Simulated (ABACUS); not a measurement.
Set up this calculation in ABACUS 3.10.1, as the native input.

```yaml
Task: single point
Functional: PBE
Potentials_or_basis: PseudoDojo NC SR 0.4.1 PBE standard
Cutoff: 1007 eV
Density_cutoff: 4027 eV
Basis: plane waves
k_mesh: 8 × 8 × 8
Occupations: fermi-dirac, width 0.05 eV
Spin: no spin polarisation
Radial_cutoff_of_the_potentials_pseudo_rcut: 10 bohr
SCF_threshold_on_the_density: 1e-08
Max_SCF_steps: 100
Eigensolver: dav
Mixing: broyden
Mixing_share: 0.7
Symmetry_key: 1
Bands: 13
```

The system is LiPb.

```
CELL_PARAMETERS angstrom
3.52200 0.00000 0.00000
0.00000 3.52200 0.00000
0.00000 0.00000 3.52200
ATOMIC_POSITIONS crystal
Pb 0.00971 0.01356 0.99356
Li 0.51584 0.51911 0.50986
```

The cell isn't the ideal one: atoms moved at random, drawn with an rms of 0.05 Å.

One way to write it, as run:

INPUT

```
INPUT_PARAMETERS
suffix              LiPb
calculation         scf
basis_type          pw
pseudo_dir          ./
symmetry            1
dft_functional      pbe
ecutwfc             74
pseudo_rcut         10
nspin               1
nbands              13
ks_solver           dav
smearing_method     fd
smearing_sigma      0.00367493
scf_thr             1e-08
scf_nmax            100
mixing_type         broyden
mixing_beta         0.7
cal_force           1
cal_stress          1
out_chg             1
out_pot             2
out_elf             1
```

STRU

```
ATOMIC_SPECIES
Pb 207.2000 Pb.upf
Li 6.9400 Li.upf

LATTICE_CONSTANT
1.8897261246

LATTICE_VECTORS
3.5220000000 0.0000000000 0.0000000000
0.0000000000 3.5220000000 0.0000000000
0.0000000000 0.0000000000 3.5220000000

ATOMIC_POSITIONS
Direct

Pb
0.0
1
0.0097100000 0.0135640000 -0.0064440000 1 1 1

Li
0.0
1
0.5158440000 0.5191060000 0.5098630000 1 1 1
```

KPT

```
K_POINTS
0
Gamma
8 8 8 0 0 0
```

Potentials or basis: PseudoDojo NC SR 0.4.1 PBE standard, plane waves.

The run is started by

```console
$ OMP_NUM_THREADS=1 mpirun -np 4 abacus > log
```

It gave:

```
Pressure               : 1.6 GPa
Largest force          : 0.102 eV/Å
Band gap on the k mesh : none (metal or under the smearing width)
```

Wall time 34 s on 4 MPI ranks on Intel(R) Xeon(R) Platinum 8488C (Sapphire Rapids), with other jobs on the host, peak memory 0.44 GiB a rank.
